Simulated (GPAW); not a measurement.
CrTe2:

```xyz
3
Lattice="3.8633 0.0000 0.0000 -1.9316 3.3457 0.0000 0.0000 0.0000 6.1996" Properties=species:S:1:pos:R:3 pbc="T T T"
Te    1.9316    1.1152    4.6365
Te    0.0000    2.2305    1.5631
Cr    0.0000    0.0000    3.0998
```

The cell is a database's computed one.

Base run:

* Program: GPAW 26.7.0
* Functional: PBEsol
* Potentials or basis: PAW data sets generated in the run's folder for this functional
* Cutoff: 450 eV
* Basis: pw
* k mesh: 7 × 7 × 4
* Occupations: fermi-dirac, width 0.05 eV
* Spin: collinear spin, ferromagnetic start
* Starting moments: [0.0, 0.0, 4.0] μB

Its results: band gap on the k mesh none (metal or under the smearing width); pressure -4.2 GPa; net moment 2.52 μB per cell; site moments Te -0.14; Cr +2.64 μB; largest force 0.203 eV/Å.

Question: The run is repeated on the same cell with these changes: functional from PBEsol to LDA; potentials or basis from PAW data sets generated in the run's folder for this functional to the program's PAW data sets (release 1.2.1) made for this functional. What comes out?

Answer: Band gap on the k mesh none (metal or under the smearing width); pressure -6.6 GPa; net moment 2.48 μB per cell; site moments Te -0.12; Cr +2.56 μB; largest force 0.444 eV/Å.

Caveats: the cutoff is short for stress and forces, so pressures can be off by a GPa or more; a cell with one magnetic atom can't hold antiferromagnetic order, which such compounds often take; this functional lacks dispersion, which binds the layers, so the pressure and a relaxed spacing across them are unreliable (some runs).

Not every run made on this cell is shown here.

Wall time of the runs with 3 atoms in the input: LDA single point, 38 s; PBEsol single point, 41 s. They ran on one thread of Arm Neoverse V1. This isn't a like-for-like benchmark. The hosts were shared, so the times are rough.
